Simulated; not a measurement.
**Be2C: B on a C site**

Method: DFT PBE, scalar-relativistic, plane waves, PAW. (420 eV cutoff, 2×2×2 k-mesh, shifted by half a step, Gaussian smearing of 0.01 eV, collinear spin in charge 0 alone)

Host crystal, relaxed:

```cif
data_structure
_symmetry_space_group_name_H-M 'P 1'
_symmetry_Int_Tables_number 1
_cell_length_a 3.0606
_cell_length_b 3.0606
_cell_length_c 3.0606
_cell_angle_alpha 60.000
_cell_angle_beta 60.000
_cell_angle_gamma 60.000
_cell_volume 20.27
loop_
_atom_site_label
_atom_site_type_symbol
_atom_site_fract_x
_atom_site_fract_y
_atom_site_fract_z
_atom_site_occupancy
Be1 Be 0.75000 0.75000 0.75000 1
Be2 Be 0.25000 0.25000 0.25000 1
C1 C 0.00000 0.00000 0.00000 1
```

Supercell of 48 atoms, rows in host cell vectors: -3 1 1; 1 1 -3; 1 -3 1. Atoms relax at the host's cell, keeping the symmetry that the supercell leaves at the site. The cell is small, so energies carry finite-size errors of tenths of an eV. The host's Kohn–Sham gap is 1.17 eV. Atoms are taken from and returned to the elements' standard states. Charged cells are corrected for image charges with the computed static dielectric tensor (mean 14.9) and aligned with the host's potential at far atoms (alignment terms reach 0.20 eV; the program doubts the alignment in some charges, where it is up to 0.20 eV). No band-filling term is added, and the Fermi level counts from the host's valence band top.

Defect: B on a C site at (0.000, 0.000, 0.000) of the host cell.

**Question.** What is the formation energy of the neutral defect?

**Answer.** 2.01 eV.

**Question.** Does the neutral defect carry a moment, and how do its surroundings relax?

**Answer.** It changes the cell's moment by 1.00 μB. The nearest neighbours before are 8 Be at 1.87 Å; after relaxation the atoms near the site are 8 Be at 1.89 Å; the largest move is 0.02 Å.

**Question.** Charges +1, 0, -1 were computed. Which is stable where in the gap?

**Answer.** Among the charges computed the stable one is -1 at the valence band top and stays so across the gap. In charge +1, 0 the extra carrier would gain by moving to a band edge of the host, so it isn't bound in the gap. In charge +1, 0 the cell has partly filled bands: a level of the defect may be part filled, the carrier may sit in the host's bands, or levels may cross between the k points, so transitions that involve it are doubtful. Levels between neighbouring charges: (+1/0) -0.75 eV, (0/-1) -0.43 eV.

Timing: 7 of the runs behind this (inputs of 2 to 48 atoms) needed 0.82 to 21 s of wall time each (median 4 s), on 1 to 8 threads of Arm Neoverse V1 (where recorded). For example: PBE single point, 3.2 s on 4 threads; PBE relaxation (3 runs), 8.1 to 21 s each on 4 threads. Launch command of the longest: `dft run input.yaml --threads 4 --pin off --max-ram 6144MiB --backend cpu --events-out ev --progress --plain --runs-dir out`. This isn't a like-for-like benchmark. Some machines were shared, and the program was a development build.
